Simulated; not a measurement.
SiO2:

```xyz
6
Lattice="-2.4773 2.4773 3.6557 2.4773 -2.4773 3.6557 2.4773 2.4773 -3.6557" Properties=species:S:1:pos:R:3 pbc="T T T"
Si    0.0000    2.4773    1.8278
Si    0.0000    0.0000    0.0000
O    -0.4795    3.7159    0.9139
O    -1.2386    1.9978    2.7418
O     1.2386    2.9568    2.7418
O     0.4795    1.2386    0.9139
```

The cell comes from a database or a generator and needn't be the stable form of this composition.

Base run:

```yaml
Program: an electronic-structure code
Functional: HSE06
Potentials_or_basis: built-in PAW
Cutoff: "420 eV (not typed: the program's choice for these potentials)"
k_mesh: 6 × 6 × 6
Occupations: fermi-dirac, width 0.05 eV
Spin: no spin polarisation
```

Its results: band gap on the k mesh 7.71 eV, direct; pressure 0.0 GPa; largest force 0.055 eV/Å.

Q: The run is repeated on the same cell with these changes: functional from HSE06 to PBE0. What comes out?

A: Band gap on the k mesh 8.48 eV, direct; pressure -0.1 GPa; largest force 0.061 eV/Å.

Caveats: the PAW data sets come from PBE, with cores solved anew for the run's functional, which leaves a small shift of forces and pressure; the thresholds are loose for stress.

Wall times with 6 atoms in the input: PBE0 band structure, 2 min; HSE06 band structure, 2.1 min. They ran on one NVIDIA H100 GPU, with 2 threads of AMD EPYC 7R13 (Zen 3). The times give a sense of scale, and aren't a controlled comparison. The hosts were shared, so the times are rough. The program was a development build.
